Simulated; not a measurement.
NMR crystallography of ZnCu2GeS4: given against relaxed positions

Start: a Materials Project structure (computed, not necessarily an observed phase).

Space group Pmn2_1 (No. 31); a = 7.4030, b = 6.4698, c = 6.1521 Å.

| site | Wyckoff | site symmetry | x | y | z |
| --- | --- | --- | --- | --- | --- |
| Zn | 2a | m.. | 0.5000 | 0.1568 | 0.9994 |
| Cu | 4b | 1 | 0.7464 | 0.3275 | 0.5060 |
| Ge | 2a | m.. | 0.5000 | 0.8306 | 0.5003 |
| S9 | 2a | m.. | 0.5000 | 0.8218 | 0.8666 |
| S11 | 2a | m.. | 0.5000 | 0.1574 | 0.3789 |
| S13 | 4b | 1 | 0.7550 | 0.3393 | 0.8759 |

One atom of each set is listed.

Computed with an electronic-structure code: DFT, PBE, plane waves and PAW, scalar-relativistic, 420 eV cutoff, Γ-centred 4×5×5 k-points, Fermi–Dirac smearing 0.02 eV.

The largest force at the start is 0.16 eV/Å. Relaxing the ions at fixed cell moves them by 0.027 Å at most (atom 11, S) and 0.015 Å rms. End positions:

Zn (0.5000, 0.1567, 0.9990)
Cu (0.7483, 0.3291, 0.5070)
Ge (0.5000, 0.8328, 0.4995)
S9 (0.5000, 0.8210, 0.8671)
S11 (0.5000, 0.1616, 0.3792)
S13 (0.7547, 0.3400, 0.8751)

```json
{"site": "Zn", "moved (Å)": "0.002", "first shell before": "4 S at 2.32–2.35 Å", "first shell after": "4 S at 2.32–2.35 Å", "V_zz before (10²¹ V/m²)": "0.98", "η before": "0.48"}
{"site": "Cu", "moved (Å)": "0.018", "first shell before": "4 S at 2.27–2.30 Å", "first shell after": "4 S at 2.27–2.29 Å", "V_zz before (10²¹ V/m²)": "-1.87", "η before": "0.53"}
{"site": "Ge", "moved (Å)": "0.015", "first shell before": "4 S at 2.24–2.25 Å", "first shell after": "4 S at 2.25–2.27 Å", "V_zz before (10²¹ V/m²)": "0.77", "η before": "0.21"}
{"site": "S9", "moved (Å)": "0.006", "first shell before": "1 Ge at 2.25 Å, 2 Cu at 2.28 Å, 1 Zn at 2.32 Å", "first shell after": "1 Ge at 2.26 Å, 2 Cu at 2.27 Å, 1 Zn at 2.32 Å", "V_zz before (10²¹ V/m²)": "12.79", "η before": "0.33"}
{"site": "S11", "moved (Å)": "0.027", "first shell before": "1 Ge at 2.24 Å, 2 Cu at 2.27 Å, 1 Zn at 2.34 Å", "first shell after": "1 Ge at 2.25 Å, 2 Cu at 2.27 Å, 1 Zn at 2.34 Å", "V_zz before (10²¹ V/m²)": "11.88", "η before": "0.49"}
{"site": "S13", "moved (Å)": "0.007", "first shell before": "1 Ge at 2.25 Å, 2 Cu at 2.28–2.30 Å, 1 Zn at 2.35 Å", "first shell after": "1 Ge at 2.27 Å, 2 Cu at 2.27–2.29 Å, 1 Zn at 2.35 Å", "V_zz before (10²¹ V/m²)": "11.48", "η before": "0.28"}
```

Problem. How do the gradients change?

Solution. 

| site | V_zz after | η after | change of V_zz |
| --- | --- | --- | --- |
| Zn | 1.00 | 0.53 | +0.02 |
| Cu | -1.78 | 0.60 | +0.09 |
| Ge | 0.80 | 0.05 | +0.03 |
| S9 | 12.79 | 0.35 | 0.00 |
| S11 | 12.08 | 0.49 | +0.20 |
| S13 | 11.54 | 0.28 | +0.06 |

The largest change of V_zz is on S11, from 11.88 to 12.08. In per cent, |V_zz| changes by +2 on Zn, -4 on Cu, +3 on Ge, 0 to +2 on S (all sites that start above 0.5). Where |V_zz| stays above 0.1, η moves most on Ge, from 0.21 to 0.05.

Before: With a gap of 0.6 eV on this mesh, small gradients can still move by 0.1 × 10²¹ V/m² or more as the k-mesh gets denser.
After: With a gap of 0.5 eV on this mesh, small gradients can still move by 0.1 × 10²¹ V/m² or more as the k-mesh gets denser.

Time and hardware: of two timed runs behind this (inputs of 16 atoms), the shorter took 1.7 min of wall time and the longer 3.4 min, on one thread of Intel Xeon Platinum 8488C (Sapphire Rapids). Launch command: `dft run input.yaml --threads 1 --pin off --max-ram 3072MiB --backend cpu --events-out ev --progress --plain --runs-dir out`. The hosts were shared with other jobs. The program was a development build.
